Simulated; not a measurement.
Input for the program (plane-wave DFT, PAW):

```yaml
crystal:
  lattice:
    - [5.6033815918, 0.0, 0.0]
    - [0.0, 5.6033815918, 0.0]
    - [0.0, 0.0, 22.8432764525]
  atoms:
    - { symbol: As, position: [0.25, 0.25, 0.0218882786] }
    - { symbol: As, position: [-0.25, 0.75, 0.0218882786] }
    - { symbol: Ga, position: [-0.5, 0.0, 0.0832124674] }
    - { symbol: Ga, position: [0.0, 0.5, 0.0832124674] }
    - { symbol: As, position: [-0.25, 0.25, 0.1445366562] }
    - { symbol: As, position: [-0.75, 0.75, 0.1445366562] }
    - { symbol: Ga, position: [-1.0, 0.0, 0.205860845] }
    - { symbol: Ga, position: [-0.5, 0.5, 0.205860845] }
    - { symbol: As, position: [-0.75, 0.25, 0.2671850338] }
    - { symbol: As, position: [-1.25, 0.75, 0.2671850338] }
    - { symbol: Ga, position: [-1.5, 0.0, 0.3285092226] }
    - { symbol: Ga, position: [-1.0, 0.5, 0.3285092226] }
    - { symbol: As, position: [-1.25, 0.25, 0.3898334114] }
    - { symbol: As, position: [-1.75, 0.75, 0.3898334114] }
    - { symbol: Ga, position: [-2.0, 0.0, 0.4511576002] }
    - { symbol: Ga, position: [-1.5, 0.5, 0.4511576002] }
    - { symbol: As, position: [-1.75, 0.25, 0.512481789] }
    - { symbol: As, position: [-2.25, 0.75, 0.512481789] }
    - { symbol: Ga, position: [-2.5, 0.0, 0.5738059778] }
    - { symbol: Ga, position: [-2.0, 0.5, 0.5738059778] }
    - { symbol: Cu, position: [-2.0, 0.5, 0.6880627923] }
    - { symbol: Cu, position: [-1.8, 0.9, 0.6880627923] }
    - { symbol: Cu, position: [-1.6, 1.3, 0.6880627923] }
    - { symbol: Cu, position: [-1.4, 0.7, 0.6880627923] }
    - { symbol: Cu, position: [-1.2, 1.1, 0.6880627923] }
    - { symbol: Cu, position: [-2.2991982884, 0.3998706428, 0.7643167086] }
    - { symbol: Cu, position: [-2.0991982884, 0.7998706428, 0.7643167086] }
    - { symbol: Cu, position: [-1.8991982884, 1.1998706428, 0.7643167086] }
    - { symbol: Cu, position: [-1.6991982884, 0.5998706428, 0.7643167086] }
    - { symbol: Cu, position: [-1.4991982884, 0.9998706428, 0.7643167086] }
    - { symbol: Cu, position: [-2.5983965769, 0.2997412856, 0.8405706249] }
    - { symbol: Cu, position: [-2.3983965769, 0.6997412856, 0.8405706249] }
    - { symbol: Cu, position: [-2.1983965769, 1.0997412856, 0.8405706249] }
    - { symbol: Cu, position: [-1.9983965769, 0.4997412856, 0.8405706249] }
    - { symbol: Cu, position: [-1.7983965769, 0.8997412856, 0.8405706249] }
    - { symbol: Cu, position: [-2.8975948653, 0.1996119283, 0.9168245412] }
    - { symbol: Cu, position: [-2.6975948653, 0.5996119283, 0.9168245412] }
    - { symbol: Cu, position: [-2.4975948653, 0.9996119283, 0.9168245412] }
    - { symbol: Cu, position: [-2.2975948653, 0.3996119283, 0.9168245412] }
    - { symbol: Cu, position: [-2.0975948653, 0.7996119283, 0.9168245412] }
basis:
  ecutwfc: 420
kpoints:
  mp_grid: { grid: [6, 6, 2] }
hamiltonian:
  xc: lda
scf:
  occupations: { method: gaussian, width: 0.1 }
output:
  forces: true
  stress: true
  eigenvalues: true
  populations: true
  write_density: true
  write_potential: true
  elf: true
  volumetric_format: npy
relax:
  adjacent_minimum: "off"
  f_tol: 0.02
  max_steps: 70
  cell: { fix: [a, b, gamma, alpha, beta], stress_tol: 0.15 }
```

Launched with
```bash
dft run input.yaml --threads 8 --pin off --max-ram 20480MiB --backend cpu --events-out ev --progress --plain --runs-dir out
```

All numbers below come from an electronic-structure code, DFT LDA, scalar-relativistic, plane waves, PAW.

From the run's log, abridged (final results; tables in files aren't shown):

```
SCF 17 converged in 7 iterations: F = -215922.433974 eV  dr2 = 2.71e-9
SCF converged after 7 iterations
Free energy (F): -215922.433974 eV
Harris-Foulkes:  -215922.433974 eV  (|F-HF|=3.09e-9)
Internal energy: -215922.394780 eV  (E = F + TS)
E sigma→0 (E₀):  -215922.414377 eV
Entropy (-TS):   -0.039194 eV (-0.980 meV/atom)
Fermi energy:    11.374927 eV
--- Per-component energies (eV) ---
  E_band       = -11610.384452
  E_kinetic    = 8232.547961
  E_local      = -388829.812717  (includes V_loc(G=0)·N_el)
  E_nonlocal   = 5497.367015
  E_hartree    = 189051.755307
  E_xc         = -3272.500585
  E_vxc        = -3709.541122  (∫ρ·V_xc dr)
  E_paw        = -68526.828645  (= ΣΔE_a)
  E_vpaw       = -10904.472054  (= ΣTr[D̂ρ^β])
  E_aug_tail   = 0.003077  (compensation charges beyond the density's cutoff)
  E_ewald      = 41878.043507
  E_core_change = 47.030301  (= ΣΔE_core)
  E_smearing   = -0.039194  (= −TS)
--- Forces (eV/Å), atoms counted from 1 ---
  atom   1  As     0.00026556    -0.00251144     0.00696516
  atom   2  As     0.00225796     0.00333431    -0.00093831
  atom   3  Ga    -0.00033838     0.00057474    -0.00038394
  atom   4  Ga    -0.00131919     0.00079755     0.00456896
  atom   5  As     0.00487816     0.00268745     0.00121393
  atom   6  As    -0.00064922    -0.00329699    -0.00094411
  atom   7  Ga    -0.00118983     0.00023442    -0.00030048
  atom   8  Ga     0.00016642     0.00175311    -0.00066868
  atom   9  As    -0.00055797    -0.00108105     0.00080767
  atom  10  As     0.00006721     0.00217634     0.00021473
  atom  11  Ga    -0.00082458     0.00035333    -0.00137588
  atom  12  Ga     0.00153240    -0.00143103     0.00004784
  atom  13  As     0.00446650    -0.00201990     0.00124911
  atom  14  As    -0.00081692     0.00043827    -0.00072117
  atom  15  Ga    -0.00255031    -0.00015111    -0.00570742
  atom  16  Ga     0.00100138     0.00073129    -0.00118261
  atom  17  As     0.00218704     0.00112963     0.00284790
  atom  18  As    -0.00375168     0.00560331    -0.00231885
  atom  19  Ga    -0.00255453    -0.00540266    -0.00557268
  atom  20  Ga    -0.00511859     0.00348875    -0.01166937
  atom  21  Cu     0.00782368     0.00672348     0.01395904
  atom  22  Cu    -0.00144564    -0.00106405    -0.00094612
  atom  23  Cu     0.00496188     0.00465287     0.00173907
  atom  24  Cu     0.00193835    -0.00355988    -0.00636214
  atom  25  Cu    -0.00242838    -0.00809817     0.00452031
  atom  26  Cu    -0.00523469    -0.00102390     0.00156794
  atom  27  Cu     0.00031398     0.00035816    -0.00030172
  atom  28  Cu     0.00173827    -0.00010815     0.00180564
  atom  29  Cu    -0.00008896    -0.00295528     0.00026125
  atom  30  Cu     0.00020603     0.00307783     0.00159803
  atom  31  Cu     0.00431781     0.00048197    -0.00140691
  atom  32  Cu    -0.00362438    -0.00165153     0.00166910
  atom  33  Cu    -0.00224794     0.00249749     0.00135237
  atom  34  Cu    -0.00133631    -0.00048242     0.00272906
  atom  35  Cu     0.00090594    -0.00295792    -0.00084797
  atom  36  Cu    -0.00562033    -0.00220923    -0.00367415
  atom  37  Cu     0.00131850     0.00295169    -0.00183087
  atom  38  Cu     0.00183433    -0.00263112    -0.00185070
  atom  39  Cu     0.00176878    -0.00181889     0.00054147
  atom  40  Cu    -0.00225284     0.00041038    -0.00064937
--- Stress (GPa, compression-positive) ---
       -1.833953      -0.042183       0.397771
       -0.042183      -1.718681       0.809713
        0.397771       0.809713       0.011743
  P = ⅓ Tr σ = -1.1803 GPa (-11.803 kbar)
--- Band table (eV; the first three rows and the last of 40) ---
  k-point 0: bands = ["-100.7989", "-100.7142", "-100.6539", "-100.6488", "-100.6435", "-100.6150", "-100.6064", "-100.5969", "-100.5881", "-100.5867", "-100.5824", "-100.5739", "-100.5670", "-100.5637", "-100.5553", "-100.5508", "-100.5476", "-100.4741", "-100.4667", "-100.3832", "-58.7336", "-58.5949", "-58.5789", "-58.5617", "-58.5564", "-58.5365", "-58.5179", "-58.5071", "-58.4931", "-58.4911", "-58.4855", "-58.4801", "-58.4720", "-58.4692", "-58.4635", "-58.4599", "-58.4558", "-58.4539", "-58.4492", "-58.4440", "-58.4403", "-58.4333", "-58.4303", "-58.4256", "-58.4194", "-58.4142", "-58.4131", "-58.4072", "-58.4065", "-58.4021", "-58.4004", "-58.3937", "-58.3914", "-58.3884", "-58.3858" ...
  k-point 1: bands = ["-100.7989", "-100.7142", "-100.6539", "-100.6488", "-100.6435", "-100.6150", "-100.6064", "-100.5969", "-100.5881", "-100.5867", "-100.5824", "-100.5739", "-100.5670", "-100.5637", "-100.5553", "-100.5508", "-100.5476", "-100.4741", "-100.4667", "-100.3832", "-58.7336", "-58.5949", "-58.5789", "-58.5617", "-58.5564", "-58.5365", "-58.5179", "-58.5071", "-58.4931", "-58.4911", "-58.4855", "-58.4801", "-58.4720", "-58.4692", "-58.4635", "-58.4599", "-58.4558", "-58.4539", "-58.4492", "-58.4440", "-58.4403", "-58.4333", "-58.4303", "-58.4256", "-58.4194", "-58.4142", "-58.4131", "-58.4072", "-58.4065", "-58.4021", "-58.4004", "-58.3937", "-58.3914", "-58.3884", "-58.3858" ...
  k-point 2: bands = ["-100.7989", "-100.7142", "-100.6538", "-100.6489", "-100.6435", "-100.6150", "-100.6064", "-100.5969", "-100.5881", "-100.5867", "-100.5824", "-100.5739", "-100.5671", "-100.5636", "-100.5553", "-100.5508", "-100.5476", "-100.4741", "-100.4667", "-100.3832", "-58.7336", "-58.5950", "-58.5791", "-58.5615", "-58.5566", "-58.5362", "-58.5184", "-58.5072", "-58.4934", "-58.4902", "-58.4846", "-58.4798", "-58.4723", "-58.4697", "-58.4640", "-58.4583", "-58.4555", "-58.4536", "-58.4472", "-58.4453", "-58.4403", "-58.4337", "-58.4315", "-58.4265", "-58.4195", "-58.4142", "-58.4130", "-58.4090", "-58.4069", "-58.4029", "-58.3993", "-58.3961", "-58.3900", "-58.3882", "-58.3845" ...
  k-point 39: bands = ["-100.7989", "-100.7142", "-100.6535", "-100.6490", "-100.6436", "-100.6149", "-100.6065", "-100.5971", "-100.5881", "-100.5867", "-100.5823", "-100.5741", "-100.5676", "-100.5632", "-100.5552", "-100.5509", "-100.5472", "-100.4741", "-100.4667", "-100.3832", "-58.7334", "-58.5946", "-58.5799", "-58.5607", "-58.5572", "-58.5355", "-58.5168", "-58.5072", "-58.4952", "-58.4874", "-58.4838", "-58.4748", "-58.4724", "-58.4672", "-58.4644", "-58.4601", "-58.4563", "-58.4528", "-58.4503", "-58.4455", "-58.4394", "-58.4353", "-58.4292", "-58.4287", "-58.4245", "-58.4193", "-58.4128", "-58.4090", "-58.4049", "-58.4001", "-58.3990", "-58.3968", "-58.3953", "-58.3915", "-58.3864 ...
--- Relaxed structure (16 steps of the walk, 15 accepted, 1 SCFs on fresh bases) ---
  F+E_penalty+E_count = -215922.43397418 eV   max|allowed force component| = 1.396e-2 eV/Å   (the final SCF, on the basis selected at the relaxed cell)
  cell:  # Å, volume = 671.7949 Å³
    - [5.6033815918, -9.27152364e-113, -3.58842993e-112]
    - [-9.27152364e-113, 5.6033815918, 7.37888872e-112]
    - [-1.46289335e-111, 3.00814771e-111, 21.39618264]
  atoms:
    - { symbol: As, position: [0.24754888, 0.31960804, 0.01056096] }
    - { symbol: As, position: [-0.33010424, 0.72259949, 0.00048314] }
    - { symbol: Ga, position: [-0.55187543, 0.00471129, 0.06945484] }
    - { symbol: Ga, position: [-0.06548802, 0.50002352, 0.07267787] }
    - { symbol: As, position: [-0.30408081, 0.24234009, 0.13901636] }
    - { symbol: As, position: [-0.81230911, 0.75970412, 0.13552735] }
    - { symbol: Ga, position: [-1.05393014, -0.00246996, 0.20532319] }
    - { symbol: Ga, position: [-0.56587957, 0.49916100, 0.20054620] }
    - { symbol: As, position: [-0.80674930, 0.24909623, 0.26950105] }
    - { symbol: As, position: [-1.31137846, 0.74140137, 0.26735615] }
    - { symbol: Ga, position: [-1.55548947, -0.00650264, 0.33372983] }
    - { symbol: Ga, position: [-1.07147534, 0.48666719, 0.33433554] }
    - { symbol: As, position: [-1.31291091, 0.23601809, 0.40285763] }
    - { symbol: As, position: [-1.81386369, 0.73938746, 0.39597071] }
    - { symbol: Ga, position: [-2.04967668, -0.02025340, 0.46558296] }
    - { symbol: Ga, position: [-1.58458422, 0.48628637, 0.46447197] }
    - { symbol: As, position: [-1.81673047, 0.23264066, 0.53471168] }
    - { symbol: As, position: [-2.31531370, 0.72629943, 0.52760304] }
    - { symbol: Ga, position: [-2.49272202, 0.02639114, 0.59442009] }
    - { symbol: Ga, position: [-2.16206508, 0.40635297, 0.59357604] }
    - { symbol: Cu, position: [-1.92773210, 0.51482913, 0.68113715] }
    - { symbol: Cu, position: [-1.74234886, 0.90487709, 0.67970787] }
    - { symbol: Cu, position: [-1.53296900, 1.31419555, 0.67713674] }
    - { symbol: Cu, position: [-1.33412017, 0.71090625, 0.67233715] }
    - { symbol: Cu, position: [-1.13952840, 1.11062741, 0.67652471] }
    - { symbol: Cu, position: [-2.23507448, 0.41348126, 0.75850359] }
    - { symbol: Cu, position: [-2.04226224, 0.81348696, 0.75825955] }
    - { symbol: Cu, position: [-1.83692500, 1.20695312, 0.75936975] }
    - { symbol: Cu, position: [-1.62997467, 0.60452856, 0.75835133] }
    - { symbol: Cu, position: [-1.43926037, 1.00486057, 0.75783782] }
    - { symbol: Cu, position: [-2.53459064, 0.30532196, 0.83960743] }
    - { symbol: Cu, position: [-2.33963319, 0.70533223, 0.84142675] }
    - { symbol: Cu, position: [-2.14541149, 1.10881080, 0.83833908] }
    - { symbol: Cu, position: [-1.93512823, 0.51442156, 0.84013715] }
    - { symbol: Cu, position: [-1.73596799, 0.89520275, 0.84034532] }
    - { symbol: Cu, position: [-2.84820165, 0.19468432, 0.91416779] }
    - { symbol: Cu, position: [-2.63883238, 0.59485265, 0.92753025] }
    - { symbol: Cu, position: [-2.44263541, 1.01328032, 0.92228091] }
    - { symbol: Cu, position: [-2.23015984, 0.40303027, 0.92218680] }
    - { symbol: Cu, position: [-2.03611461, 0.81297389, 0.92292197] }
--- Löwdin populations: 40 sites ---
  site symbol q [e]
     0     As     15.3030
     1     As     15.4062
     2     Ga     12.9895
     3     Ga     12.9959
     4     As     14.9810
     5     As     14.9767
     6     Ga     12.9822
     7     Ga     12.9696
     8     As     14.9832
     9     As     14.9806
    10     Ga     12.9714
    11     Ga     12.9721
    12     As     14.9850
    13     As     14.9763
    14     Ga     12.9771
    15     Ga     12.9784
    16     As     14.9435
    17     As     14.9353
    18     Ga     13.5294
    19     Ga     13.4920
    20     Cu     18.7303
    21     Cu     18.7181
    22     Cu     18.6832
    23     Cu     18.6610
    24     Cu     18.6760
    25     Cu     18.8323
    26     Cu     18.8324
    27     Cu     18.8236
    28     Cu     18.8380
    29     Cu     18.8281
    30     Cu     18.8333
    31     Cu     18.8308
    32     Cu     18.8112
    33     Cu     18.8296
    34     Cu     18.8138
    35     Cu     18.6877
    36     Cu     18.6361
    37     Cu     18.7118
    38     Cu     18.7538
    39     Cu     18.7354
  spilling = 0.005159 (of n_electrons = 660.000000)
```

The relaxation met its thresholds.

It took 51 min on 8 threads of Intel(R) Xeon(R) 6975P-C (Granite Rapids) (shared host), peak memory 14 GiB.